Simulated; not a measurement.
# How TiPd stores the work of compression

Level of theory: DFT PBE, scalar-relativistic, plane waves, PAW. (420 eV cutoff, 14×14×12 k-mesh, Gaussian smearing of 0.10 eV, no spin polarisation)

Starting point, cell and atoms relaxed:

```
CELL_PARAMETERS angstrom
2.84150 0.00000 0.00000
0.00000 2.84150 0.00000
0.00000 0.00000 3.86701
ATOMIC_POSITIONS crystal
Ti 0.00000 0.00000 0.00000
Pd 0.50000 0.50000 0.50000
```

Cell and atoms were relaxed at each target pressure within the start's symmetry (P4/mmm), at zero temperature; other phases can be more stable under pressure. H = E + PV with P the target; E is the free energy at the smearing used, whose derivative the pressure is, per atom and counted from zero pressure. The mesh named is that at zero pressure; some other pressures ran on another.

| P (GPa) | V (Å³/atom) | E − E0 (meV) | H − H0 (meV) |
| --- | --- | --- | --- |
| 0 | 15.611 | 0.0 | 0.0 |
| 3 | 15.326 | 2.6 | 289.6 |
| 8 | 14.898 | 17.0 | 760.9 |
| 15 | 14.396 | 52.7 | 1400.6 |
| 30 | 13.562 | 167.8 | 2707.2 |
| 60 | 12.401 | 486.0 | 5130.2 |

**Question.** Thermodynamics gives dH/dP = V along a relaxed path. Integrate V over P by the trapezoid rule and compare with the computed enthalpies.

**Answer.** With 1 eV/Å³ = 160.22 GPa, each step adds the mean volume times ΔP / 160.22:
```tsv
P (GPa)	∫V dP (meV)	H − H0 (meV)	difference (meV)
3	289.6	289.6	0.1
8	761.2	760.9	0.3
15	1401.2	1400.6	0.6
30	2710.0	2707.2	2.8
60	5140.7	5130.2	10.5
```

V(P) curves upward, so the trapezoid rule runs high; integrating a smooth curve through the same points puts that excess at about 9.7 meV at 60 GPa, against the 10.5 meV found.

**Question.** At 60 GPa, how much of the enthalpy change is stored energy and how much is the PV term?

**Answer.** E rises by 486 meV/atom and PV is 60 × 12.401 / 160.22 = 4644 meV/atom, so PV makes 91 % of ΔH. So between rival structures at high pressure a small difference in volume can outweigh the difference in energy: 1 % of this volume is worth 46.4 meV/atom at this pressure.

**Question.** What bulk modulus do the lowest pressures give, and how is the compression shared among the axes?

**Answer.** From the pressures that the runs reached, -3.00 GPa (15.934 Å³) and 2.96 GPa (15.326 Å³), B = −ΔP/Δln V = 5.96 / 0.0389 = 153 GPa, a mean over that range. The linear compressibilities −Δln(length)/ΔP are 2.56 along a, 2.56 along b, 1.41 along c (in TPa⁻¹). With fixed angles they add up to 1/B: 6.53 against 6.53. Softest: a and b, at 39 % of the volume change per axis.

Timing: 7 of the runs behind this (inputs of 2 atoms) took 30 to 57 s of wall time each (median 36 s), on one thread (processor not recorded). Among them: PBE cell relaxation, 54 s. The program was a development build.
